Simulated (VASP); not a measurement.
# CaF2 (Fluorite) (Fm-3m) in VASP: a series of runs, part 2 of 2

VASP 6.6.1.

### Step 3. Optical spectrum, PBE

INCAR reads:

```
ALGO = Fast
CSHIFT = 0.05
EDIFF = 1E-7
ENCUT = 520
GGA = PE
ISIF = 2
ISMEAR = 0
LASPH = True
LCHARG = False
LOPTICS = True
LREAL = False
LWAVE = False
NBANDS = 44
NEDOS = 2000
NELM = 60
PREC = Accurate
SIGMA = 0.02
```

KPOINTS reads:

```
k-points
0
Gamma
  8 8 8
```

POSCAR reads:

```
CaF2
1.0
    0.0000000000      2.7310000000      2.7310000000
    2.7310000000      0.0000000000      2.7310000000
    2.7310000000      2.7310000000      0.0000000000
Ca F
1 2
Direct
    0.0000000000      0.0000000000      0.0000000000
    0.7500000000      0.7500000000      0.7500000000
    0.2500000000      0.2500000000      0.2500000000
```

Potentials or basis: VASP PAW PBE potentials, release 64 (Ca_sv, F).

Run with:

```
> cat potpaw_PBE.64/Ca_sv/POTCAR potpaw_PBE.64/F/POTCAR > POTCAR
> mpirun -np 1 vasp_std > vasp.out
```

OUTCAR:

```text
EDIFF = 1E-7
   ENCUT = 520
   GGA = PE
   ISIF = 2
   ISMEAR = 0
   LASPH = True
   LREAL = False
   NELM = 60
   PREC = Accurate

 ion  position               nearest neighbor table
   1  0.000  0.000  0.000-   2 2.37   2 2.37   2 2.37   2 2.37   3 2.37   3 2.37   3 2.37   3 2.37
[... 999 lines left out ...]
     2.00431     2.36036     2.36036     2.36036    -0.00000     0.00000    -0.00000
     3.00646     2.40456     2.40456     2.40456    -0.00000     0.00000     0.00000
     4.00861     2.47413     2.47413     2.47413    -0.00000     0.00000     0.00000
     5.01076     2.58066     2.58066     2.58066    -0.00000     0.00000     0.00000
[... 92 lines left out ...]
    98.21095     0.94371     0.94371     0.94371     0.00000    -0.00000     0.00000
    99.21310     0.94497     0.94497     0.94497     0.00000    -0.00000     0.00000

  frequency dependent IMAGINARY DIELECTRIC FUNCTION (independent particle, no local field effects) current-current
     E(ev)      X         Y         Z        XY        YZ        ZX
  --------------------------------------------------------------------------------------------------------------
     0.00000     0.00000     0.00000     0.00000     0.00000     0.00000     0.00000
     1.00215     0.00000     0.00000     0.00000     0.00000     0.00000     0.00000
     2.00431     0.00000     0.00000     0.00000     0.00000     0.00000     0.00000
     3.00646     0.00000     0.00000     0.00000     0.00000     0.00000     0.00000
     4.00861     0.00000     0.00000     0.00000     0.00000     0.00000     0.00000
     5.01076     0.00000     0.00000     0.00000     0.00000     0.00000     0.00000
[... 92 lines left out ...]
    98.21095     0.00000     0.00000     0.00000     0.00000     0.00000     0.00000
    99.21310     0.00000     0.00000     0.00000     0.00000     0.00000     0.00000

  frequency dependent      REAL DIELECTRIC FUNCTION (independent particle, no local field effects) current-current
     E(ev)        X           Y           Z          XY          YZ          ZX
  --------------------------------------------------------------------------------------------------------------
     0.00000     2.32767     2.32767     2.32767    -0.00000    -0.00000    -0.00000
     1.00215     2.33558     2.33558     2.33558    -0.00000    -0.00000    -0.00000
     2.00431     2.36023     2.36023     2.36023    -0.00000    -0.00000    -0.00000
     3.00646     2.40441     2.40441     2.40441    -0.00000    -0.00000    -0.00000
     4.00861     2.47397     2.47397     2.47397    -0.00000    -0.00000    -0.00000
     5.01076     2.58047     2.58047     2.58047    -0.00000    -0.00000    -0.00000
[... 92 lines left out ...]
    98.21095     0.94371     0.94371     0.94371     0.00000     0.00000     0.00000
    99.21310     0.94497     0.94497     0.94497     0.00000     0.00000     0.00000
```

OSZICAR:

```text
N       E                     dE             d eps       ncg     rms          rms(c)
DAV:   1     0.211274010216E+03    0.21127E+03   -0.10758E+04  2552   0.554E+02
DAV:   2    -0.768534121686E+01   -0.21896E+03   -0.20439E+03  2904   0.203E+02
DAV:   3    -0.185374546905E+02   -0.10852E+02   -0.10736E+02  3120   0.434E+01
DAV:   4    -0.186325475777E+02   -0.95093E-01   -0.95031E-01  2952   0.405E+00
DAV:   5    -0.186331135279E+02   -0.56595E-03   -0.56593E-03  2892   0.299E-01    0.800E+00
RMM:   6    -0.173117850371E+02    0.13213E+01   -0.10513E+00  2748   0.363E+00    0.283E+00
RMM:   7    -0.173085578067E+02    0.32272E-02   -0.21539E-02  3123   0.757E-01    0.179E+00
RMM:   8    -0.173305474123E+02   -0.21990E-01   -0.42365E-02  3288   0.105E+00    0.486E-01
RMM:   9    -0.173275583120E+02    0.29891E-02   -0.32549E-03  3311   0.241E-01    0.136E-01
RMM:  10    -0.173292157547E+02   -0.16574E-02   -0.53111E-04  3144   0.903E-02    0.147E-01
RMM:  11    -0.173290141893E+02    0.20157E-03   -0.51627E-04  3242   0.798E-02    0.204E-02
RMM:  12    -0.173290132983E+02    0.89108E-06   -0.15044E-05  3402   0.187E-02    0.155E-02
RMM:  13    -0.173290139286E+02   -0.63031E-06   -0.91168E-06  3278   0.121E-02    0.356E-03
RMM:  14    -0.173290141168E+02   -0.18828E-06   -0.54940E-07  3415   0.327E-03    0.368E-03
RMM:  15    -0.173290142705E+02   -0.15360E-06   -0.15100E-07  3251   0.157E-03    0.726E-04
RMM:  16    -0.173290142962E+02   -0.25705E-07   -0.24975E-08  2830   0.618E-04
   1 F= -.17329014E+02 E0= -.17329014E+02  d E =-.836400E-12
 imaginary and real dielectric function
```

stdout:

```text
POSCAR found type information on POSCAR CaF
 POSCAR found :  2 types and       3 ions
 scaLAPACK will be used
 LDA part: xc-table for (Slater+PW92), standard interpolation
 POSCAR, INCAR and KPOINTS ok, starting setup
 FFT: planning ... GRIDC
 FFT: planning ... GRID_SOFT
 FFT: planning ... GRID
 WAVECAR not read
 entering main loop
 num prob WARNING in EDDRMM: call to ZHEGV failed, returncode =   8  4     42
 optical routines
 imaginary and real dielectric function
 recalculating local potential from charge density
 direction            1
 direction            2
 direction            3
```

Results:

```yaml
Free_energy: -17.3290 eV
Pressure: 2.5 GPa
Band_gap_on_the_k_mesh: 7.28 eV, indirect (least direct gap 7.53 eV)
```

Levels at points of the mesh, in eV from the valence-band top:
```tsv
k point	band 9	band 10	band 11	band 12	band 13	band 14	band 15	band 16
(0.00, 0.00, 0.00)	-2.11	-0.26	-0.26	-0.26	7.28	9.16	9.16	11.23
(0.50, 0.00, 0.00)	-1.29	-1.24	-0.84	-0.84	9.38	9.38	9.74	10.73
(0.50, 0.50, 0.00)	-1.65	-0.37	-0.37	0.00	8.12	9.52	10.08	10.86
```

Dielectric function (mean over the directions given):
```tsv
energy (eV)	real part	imaginary part
0.25	2.33	0.00
1.25	2.34	0.00
2.31	2.37	0.00
3.36	2.43	0.00
4.36	2.51	0.00
5.41	2.64	0.00
6.46	2.86	0.00
7.52	3.35	0.37
8.52	3.69	0.50
9.57	5.69	0.62
10.62	2.18	4.34
11.68	0.16	4.34
12.68	-0.19	0.66
13.73	0.71	0.12
14.78	1.11	0.05
15.83	1.52	0.17
16.84	1.29	0.93
17.89	1.22	0.42
18.94	1.69	1.11
19.99	1.44	1.24
```

Caveat: spectra need much finer meshes, so this one isn't converged; independent-particle spectra lack excitons. A k mesh can miss the band edges.

### Step 4. Density of states, PBE

POSCAR is that of step 3.

INCAR.step1 reads:

```
SYSTEM = CaF2
PREC = Accurate
ENCUT = 520
EDIFF = 1E-6
ISMEAR = 0
SIGMA = 0.02
LREAL = .False.
LASPH = .True.
NELM = 60
ALGO = Normal
ISIF = 2
LWAVE = .False.
LCHARG = .True.
GGA = PE
NBANDS = 19
```

KPOINTS.step1 reads:

```
regular mesh
0
Gamma
  8 8 8
  0 0 0
```

INCAR.step2 reads:

```
SYSTEM = CaF2
PREC = Accurate
ENCUT = 520
EDIFF = 1E-6
ISMEAR = -5
SIGMA = 0.02
LREAL = .False.
LASPH = .True.
NELM = 60
ALGO = Normal
ISIF = 2
LWAVE = .False.
LCHARG = .False.
GGA = PE
LORBIT = 10
NBANDS = 19
NEDOS = 1001
ICHARG = 11
```

KPOINTS.step2 reads:

```
regular mesh
0
Gamma
  12 12 12
  0 0 0
```

Run with:

```
> cat potpaw_PBE.64/Ca_sv/POTCAR potpaw_PBE.64/F/POTCAR > POTCAR
> cp INCAR.step1 INCAR
> cp KPOINTS.step1 KPOINTS
> mpirun -np 1 vasp_std > vasp.out
> cp INCAR.step2 INCAR
> cp KPOINTS.step2 KPOINTS
> mpirun -np 1 vasp_std > vasp.out
```

Hardware: 1 thread of Intel Xeon Platinum 8259CL at 2.50GHz (Skylake/Cascade Lake), shared host.

It converged, with:

```yaml
Valence_electrons_inside_the_program's_atomic_spheres: Ca 8.11; F 6.12
```

Levels at points of the mesh, in eV from the valence-band top:
```csv
k point,band 8,band 9,band 10,band 11,band 12,band 13,band 14,band 15,band 16,band 17
"(0.00, 0.00, 0.00)",-2.11,-2.11,-0.26,-0.26,-0.26,7.28,9.16,9.16,11.23,11.23
"(0.50, 0.00, 0.00)",-1.51,-1.29,-1.24,-0.84,-0.84,9.38,9.38,9.74,10.73,10.95
"(0.50, 0.50, 0.00)",-1.65,-1.65,-0.37,-0.37,0.00,8.12,9.52,10.08,10.86,10.86
```

States per cell in windows of 1 eV (zero at the valence-band top; states under -8 eV left out):
| from (eV) | total | F2_p | F3_p | Ca1_d | Ca1_p | Ca1_s | F2_s |
| --- | --- | --- | --- | --- | --- | --- | --- |
| -8.0 | 0.00 | 0.00 | 0.00 | 0.00 | 0.00 | 0.00 | 0.00 |
| -7.0 | 0.00 | 0.00 | 0.00 | 0.00 | 0.00 | 0.00 | 0.00 |
| -6.0 | 0.00 | 0.00 | 0.00 | 0.00 | 0.00 | 0.00 | 0.00 |
| -5.0 | 0.00 | 0.00 | 0.00 | 0.00 | 0.00 | 0.00 | 0.00 |
| -4.0 | 0.00 | 0.00 | 0.00 | 0.00 | 0.00 | 0.00 | 0.00 |
| -3.0 | 1.37 | 0.45 | 0.45 | 0.03 | 0.01 | 0.02 | 0.00 |
| -2.0 | 5.21 | 1.81 | 1.81 | 0.11 | 0.07 | 0.02 | 0.00 |
| -1.0 | 5.48 | 2.15 | 2.15 | 0.06 | 0.04 | 0.00 | 0.00 |
| 0.0 | 0.00 | 0.00 | 0.00 | 0.00 | 0.00 | 0.00 | 0.00 |
| 1.0 | 0.00 | 0.00 | 0.00 | 0.00 | 0.00 | 0.00 | 0.00 |
| 2.0 | 0.00 | 0.00 | 0.00 | 0.00 | 0.00 | 0.00 | 0.00 |
| 3.0 | 0.00 | 0.00 | 0.00 | 0.00 | 0.00 | 0.00 | 0.00 |
| 4.0 | 0.00 | 0.00 | 0.00 | 0.00 | 0.00 | 0.00 | 0.00 |
| 5.0 | 0.00 | 0.00 | 0.00 | 0.00 | 0.00 | 0.00 | 0.00 |
| 6.0 | 0.00 | 0.00 | 0.00 | 0.00 | 0.00 | 0.00 | 0.00 |
| 7.0 | 0.05 | 0.00 | 0.00 | 0.00 | 0.00 | 0.01 | 0.00 |

### Step 5. Summary

| task | k mesh for the DOS | occupations for the DOS | gap on the mesh (eV) |
| --- | --- | --- | --- |
| Born charges and dielectric tensor | - | - | 7.28 |
| optical spectrum | - | - | 7.28 |
| density of states | 12 × 12 × 12 | tetrahedron | - |

Alike in all rows: level PBE; potentials or basis VASP PAW PBE potentials, release 64 (Ca_sv, F); no spin polarisation; cell as given; k mesh 8 × 8 × 8; cutoff (eV) 520; smearing gaussian 0.02 eV.

Caveats: spectra need much finer meshes, so this one isn't converged (some runs); independent-particle spectra lack excitons (some runs).

Absolute energies hang on the potentials; compare differences alone.
